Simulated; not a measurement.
Input for the program (plane-wave DFT, PAW):

```yaml
crystal:
  lattice:
    - [-2.0450681714, 2.0450681714, 3.4055299076]
    - [2.0450681714, -2.0450681714, 3.4055299076]
    - [2.0450681714, 2.0450681714, -3.4055299076]
  atoms:
    - { symbol: Sr, position: [0.0, 0.0, 0.0] }
    - { symbol: C, position: [0.4065836858, 0.4065836858, 0.0] }
    - { symbol: C, position: [0.5934163142, 0.5934163142, 0.0] }
basis:
  ecutwfc: 420
kpoints:
  mp_grid: { grid: [10, 10, 10] }
hamiltonian:
  xc: pbesol
scf:
  occupations: { method: gaussian, width: 0.02 }
output:
  forces: true
  stress: true
  eigenvalues: true
relax:
  adjacent_minimum: "off"
  f_tol: 0.01
  max_steps: 30
  cell: { stress_tol: 0.1, fix: [volume] }
```

Run as
```bash
dft run input.yaml --threads 1 --pin off --max-ram 2560MiB --backend cpu --events-out ev --progress --plain --runs-dir out
```

The calculation used an electronic-structure code, DFT PBEsol, scalar-relativistic, plane waves, PAW.

Part of what the program printed, abridged (iterations and final results):

```
SCF iter   1: F=—  HF=-3985.302942 eV  |F-HF|=—  |Δ(HF+E_count)|=         —  Δρ=4.96e-3  dr2=1.72e-2  ethr=1.77e-3  ⟨swp⟩=7.8  Hψ=9855  notcnv=0
SCF iter   2: F=—  HF=-3985.299247 eV  |F-HF|=—  |Δ(HF+E_count)|=   3.70e-3  Δρ=1.44e-3  dr2=1.12e-3  ethr=9.55e-5  ⟨swp⟩=2.1  Hψ=2980  notcnv=0
SCF iter   3: F=—  HF=-3985.299432 eV  |F-HF|=—  |Δ(HF+E_count)|=   1.85e-4  Δρ=3.40e-4  dr2=2.78e-5  ethr=6.22e-6  ⟨swp⟩=2.0  Hψ=1965  notcnv=0
SCF iter   4: F=—  HF=-3985.299476 eV  |F-HF|=—  |Δ(HF+E_count)|=   4.41e-5  Δρ=9.37e-5  dr2=8.32e-6  ethr=1.55e-7  ⟨swp⟩=2.0  Hψ=2165  notcnv=0
SCF iter   5: F=—  HF=-3985.299474 eV  |F-HF|=—  |Δ(HF+E_count)|=   2.20e-6  Δρ=1.45e-5  dr2=1.28e-7  ethr=4.62e-8  ⟨swp⟩=2.2  Hψ=1841  notcnv=0
SCF iter   6: F=-3985.299474 eV  HF=-3985.299474 eV  |F-HF|=1.53e-9  |Δ(HF+E_count)|=   3.98e-8  Δρ=2.53e-6  dr2=3.54e-9  ethr=5.56e-10  ⟨swp⟩=6.7  Hψ=6570  notcnv=0
SCF 1 converged in 6 iterations: F = -3985.299474 eV  dr2 = 3.54e-9
relax step   1: F+E_penalty+E_count = -3985.29947358 eV  Δ(F+E_penalty+E_count) = +0.000e0 eV  max|allowed force component| = 8.050e-1 eV/Å  Δτ_max = 0.0000 Å  P = -2.375 GPa  Ω = 56.972 Å³  fix = [volume]  reactions: volume -2.375 GPa (6 SCF iters, dr2 threshold 1.00e-7 eV, accepted)
Initial density: handed on by an earlier stage of this run
Initial wavefunctions: those handed on with the density
SCF iter   1: F=—  HF=-3985.304711 eV  |F-HF|=—  |Δ(HF+E_count)|=         —  Δρ=1.86e-3  dr2=1.74e-3  ethr=8.08e-6  ⟨swp⟩=3.0  Hψ=10766  notcnv=0
SCF iter   2: F=—  HF=-3985.304154 eV  |F-HF|=—  |Δ(HF+E_count)|=   5.56e-4  Δρ=5.88e-4  dr2=9.77e-5  ethr=8.08e-6  ⟨swp⟩=2.0  Hψ=2074  notcnv=0
SCF iter   3: F=—  HF=-3985.304130 eV  |F-HF|=—  |Δ(HF+E_count)|=   2.40e-5  Δρ=1.62e-4  dr2=6.26e-6  ethr=5.43e-7  ⟨swp⟩=3.0  Hψ=2204  notcnv=0
SCF iter   4: F=-3985.304131 eV  HF=-3985.304130 eV  |F-HF|=6.67e-8  |Δ(HF+E_count)|=   1.85e-8  Δρ=1.76e-5  dr2=4.97e-8  ethr=3.48e-8  ⟨swp⟩=3.0  Hψ=2008  notcnv=0
SCF iter   5: F=-3985.304131 eV  HF=-3985.304131 eV  |F-HF|=3.49e-10  |Δ(HF+E_count)|=   7.58e-8  Δρ=2.76e-6  dr2=2.27e-9  ethr=2.76e-10  ⟨swp⟩=2.3  Hψ=2216  notcnv=0
SCF iter   6: F=-3985.304131 eV  HF=-3985.304131 eV  |F-HF|=3.14e-11  |Δ(HF+E_count)|=  8.53e-10  Δρ=2.93e-7  dr2=4.23e-11  ethr=1.26e-11  ⟨swp⟩=2.0  Hψ=4277  notcnv=0
SCF 2 converged in 6 iterations: F = -3985.304131 eV  dr2 = 4.23e-11
relax step   2: F+E_penalty+E_count = -3985.30413052 eV  Δ(F+E_penalty+E_count) = -4.657e-3 eV  max|allowed force component| = 1.606e-1 eV/Å  Δτ_max = 0.0008 Å  P = -1.532 GPa  Ω = 56.972 Å³  energy of the carried Pulay correction = -1.035e-17 eV  fix = [volume]  reactions: volume -1.532 GPa (6 SCF iters, dr2 threshold 3.00e-7 eV, accepted)
SCF iter   1: F=—  HF=-3985.304560 eV  |F-HF|=—  |Δ(HF+E_count)|=         —  Δρ=7.63e-4  dr2=3.61e-4  ethr=2.00e-6  ⟨swp⟩=2.8  Hψ=10588  notcnv=0
SCF iter   2: F=—  HF=-3985.304451 eV  |F-HF|=—  |Δ(HF+E_count)|=   1.10e-4  Δρ=2.29e-4  dr2=1.10e-5  ethr=2.00e-6  ⟨swp⟩=2.0  Hψ=1755  notcnv=0
SCF iter   3: F=—  HF=-3985.304448 eV  |F-HF|=—  |Δ(HF+E_count)|=   2.81e-6  Δρ=9.53e-5  dr2=1.44e-6  ethr=6.12e-8  ⟨swp⟩=2.7  Hψ=2137  notcnv=0
SCF iter   4: F=-3985.304448 eV  HF=-3985.304448 eV  |F-HF|=1.14e-9  |Δ(HF+E_count)|=   3.48e-7  Δρ=1.13e-5  dr2=2.56e-8  ethr=8.02e-9  ⟨swp⟩=1.5  Hψ=1577  notcnv=0
SCF iter   5: F=-3985.304448 eV  HF=-3985.304448 eV  |F-HF|=5.28e-11  |Δ(HF+E_count)|=   7.33e-9  Δρ=1.13e-6  dr2=2.90e-10  ethr=1.42e-10  ⟨swp⟩=2.1  Hψ=1961  notcnv=0
SCF iter   6: F=-3985.304448 eV  HF=-3985.304448 eV  |F-HF|=3.64e-12  |Δ(HF+E_count)|=  1.46e-11  Δρ=1.50e-7  dr2=6.69e-12  ethr=1.61e-12  ⟨swp⟩=1.0  Hψ=4010  notcnv=0
SCF 3 converged in 6 iterations: F = -3985.304448 eV  dr2 = 6.69e-12
relax step   3: F+E_penalty+E_count = -3985.30444844 eV  Δ(F+E_penalty+E_count) = -3.179e-4 eV  max|allowed force component| = 4.046e-2 eV/Å  Δτ_max = 0.0031 Å  P = -1.409 GPa  Ω = 56.972 Å³  energy of the carried Pulay correction = -1.035e-17 eV  fix = [volume]  reactions: volume -1.409 GPa (6 SCF iters, dr2 threshold 3.00e-7 eV, accepted)
SCF iter   1: F=—  HF=-3985.304483 eV  |F-HF|=—  |Δ(HF+E_count)|=         —  Δρ=1.67e-4  dr2=1.71e-5  ethr=9.55e-8  ⟨swp⟩=3.3  Hψ=10412  notcnv=0
SCF iter   2: F=—  HF=-3985.304478 eV  |F-HF|=—  |Δ(HF+E_count)|=   4.40e-6  Δρ=5.26e-5  dr2=6.08e-7  ethr=9.51e-8  ⟨swp⟩=2.0  Hψ=1742  notcnv=0
SCF iter   3: F=-3985.304478 eV  HF=-3985.304478 eV  |F-HF|=1.26e-8  |Δ(HF+E_count)|=   2.82e-8  Δρ=2.16e-5  dr2=7.67e-8  ethr=3.38e-9  ⟨swp⟩=2.8  Hψ=2211  notcnv=0
SCF iter   4: F=-3985.304478 eV  HF=-3985.304478 eV  |F-HF|=2.18e-11  |Δ(HF+E_count)|=   1.58e-8  Δρ=2.67e-6  dr2=1.46e-9  ethr=4.26e-10  ⟨swp⟩=1.4  Hψ=1592  notcnv=0
SCF iter   5: F=-3985.304478 eV  HF=-3985.304478 eV  |F-HF|=0.00e0  |Δ(HF+E_count)|=  3.15e-10  Δρ=2.16e-7  dr2=1.01e-11  ethr=8.10e-12  ⟨swp⟩=2.1  Hψ=1870  notcnv=0
SCF iter   6: F=-3985.304478 eV  HF=-3985.304478 eV  |F-HF|=4.55e-13  |Δ(HF+E_count)|=  4.09e-12  Δρ=4.35e-8  dr2=4.99e-13  ethr=1.00e-12  ⟨swp⟩=1.6  Hψ=3225  notcnv=0
SCF 4 converged in 6 iterations: F = -3985.304478 eV  dr2 = 4.99e-13
relax step   4: F+E_penalty+E_count = -3985.30447813 eV  Δ(F+E_penalty+E_count) = -2.969e-5 eV  max|allowed force component| = 3.142e-4 eV/Å  Δτ_max = 0.0007 Å  P = -1.431 GPa  Ω = 56.972 Å³  energy of the carried Pulay correction = +2.071e-17 eV  fix = [volume]  reactions: volume -1.431 GPa (6 SCF iters, dr2 threshold 1.02e-7 eV, accepted)
Initial wavefunctions: pseudopotential atomic-orbital guess (no wavefunctions were taken with the density)
SCF iter   1: F=—  HF=-3985.304509 eV  |F-HF|=—  |Δ(HF+E_count)|=         —  Δρ=1.33e-5  dr2=9.80e-9  ethr=2.45e-6  ⟨swp⟩=4.5  Hψ=14025  notcnv=0
SCF iter   2: F=—  HF=-3985.304510 eV  |F-HF|=—  |Δ(HF+E_count)|=   8.46e-7  Δρ=6.84e-6  dr2=3.04e-9  ethr=5.45e-11  ⟨swp⟩=4.0  Hψ=3468  notcnv=0
SCF iter   3: F=—  HF=-3985.304510 eV  |F-HF|=—  |Δ(HF+E_count)|=   1.04e-8  Δρ=2.55e-6  dr2=3.52e-10  ethr=1.69e-11  ⟨swp⟩=2.0  Hψ=1758  notcnv=0
SCF iter   4: F=-3985.304510 eV  HF=-3985.304510 eV  |F-HF|=6.37e-12  |Δ(HF+E_count)|=   1.89e-9  Δρ=2.41e-7  dr2=1.99e-11  ethr=1.96e-12  ⟨swp⟩=2.0  Hψ=1844  notcnv=0
SCF iter   5: F=-3985.304510 eV  HF=-3985.304510 eV  |F-HF|=2.73e-12  |Δ(HF+E_count)|=  4.55e-13  Δρ=1.16e-7  dr2=4.54e-12  ethr=1.00e-12  ⟨swp⟩=1.0  Hψ=1326  notcnv=0
SCF iter   6: F=-3985.304510 eV  HF=-3985.304510 eV  |F-HF|=9.09e-13  |Δ(HF+E_count)|=  4.55e-13  Δρ=4.92e-8  dr2=7.54e-13  ethr=1.00e-12  ⟨swp⟩=1.0  Hψ=1326  notcnv=0
SCF iter   7: F=-3985.304510 eV  HF=-3985.304510 eV  |F-HF|=1.36e-12  |Δ(HF+E_count)|=  1.36e-12  Δρ=8.02e-9  dr2=3.24e-14  ethr=1.00e-12  ⟨swp⟩=1.0  Hψ=1326  notcnv=0
SCF iter   8: F=-3985.304510 eV  HF=-3985.304510 eV  |F-HF|=9.09e-13  |Δ(HF+E_count)|=  9.09e-13  Δρ=4.75e-9  dr2=6.95e-15  ethr=1.00e-12  ⟨swp⟩=2.0  Hψ=3507  notcnv=0
SCF 5 converged in 8 iterations: F = -3985.304510 eV  dr2 = 6.95e-15
SCF converged after 8 iterations
Free energy (F): -3985.304510 eV
Harris-Foulkes:  -3985.304510 eV  (|F-HF|=9.09e-13)
Internal energy: -3985.304510 eV  (E = F + TS)
E sigma→0 (E₀):  -3985.304510 eV
Fermi energy:    5.437670 eV
--- Per-component energies (eV) ---
  E_band       = -111.672436
  E_kinetic    = 416.580237
  E_local      = -902.179648  (includes V_loc(G=0)·N_el)
  E_nonlocal   = 259.770121
  E_hartree    = 222.706699
  E_xc         = -264.856303
  E_vxc        = -277.096242  (∫ρ·V_xc dr)
  E_paw        = -2834.346559  (= ΣΔE_a)
  E_vpaw       = -54.160315  (= ΣTr[D̂ρ^β])
  E_aug_tail   = 0.000012  (compensation charges beyond the density's cutoff)
  E_ewald      = -883.155618
  E_core_change = 0.176548  (= ΣΔE_core)
  E_smearing   =  0.000000  (= −TS)
--- Forces (eV/Å), atoms counted from 1 ---
  atom   1  Sr     0.00000000     0.00000000     0.00000000
  atom   2  C      0.00000000     0.00000000     0.00008411
  atom   3  C      0.00000000     0.00000000    -0.00008411
--- Stress (GPa, compression-positive) ---
       -1.423747       0.000000       0.000000
        0.000000      -1.423747       0.000000
        0.000000       0.000000      -1.437900
  P = ⅓ Tr σ = -1.4285 GPa (-14.285 kbar)
--- Band table (eV; the first three rows and the last of 102) ---
  k-point 0: bands = ["-28.4058", "-10.4128", "-10.4128", "-10.3111", "-7.6881", "2.3312", "2.4764", "3.8164", "3.8164", "8.1065", "8.1065", "9.2109", "9.9639"]
  k-point 1: bands = ["-28.4032", "-10.4730", "-10.4276", "-10.3174", "-7.5930", "2.2536", "2.4295", "3.6393", "3.7547", "7.8386", "8.4806", "9.5684", "10.3127"]
  k-point 2: bands = ["-28.3966", "-10.5855", "-10.4662", "-10.3340", "-7.4285", "2.0944", "2.2825", "3.5189", "3.6326", "7.2645", "9.4760", "10.5235", "10.8697"]
  k-point 101: bands = ["-28.3926", "-10.5369", "-10.4644", "-10.4644", "-7.5392", "0.9975", "3.4416", "3.4416", "4.6479", "7.9499", "10.5756", "11.5313", "11.5313"]
--- Relaxed structure (4 steps of the walk, 4 accepted, 1 SCFs on fresh bases) ---
  F+E_penalty+E_count = -3985.30451028 eV   max|allowed force component| = 8.411e-5 eV/Å   (the final SCF, on the basis selected at the relaxed cell)
  cell:  # Å, volume = 56.9718 Å³
    - [-2.04907282, 2.04907282, 3.39223155]
    - [2.04907282, -2.04907282, 3.39223155]
    - [2.04907282, 2.04907282, -3.39223155]
  atoms:
    - { symbol: Sr, position: [0.0, 0.0, 0.0] }
    - { symbol: C, position: [0.40704812, 0.40704812, 0.0] }
    - { symbol: C, position: [0.59295187, 0.59295187, 0.0] }
```

The relaxation met its thresholds.

The run took 20 s on 1 thread of Arm Neoverse V2 (shared host), peak memory 0.36 GiB.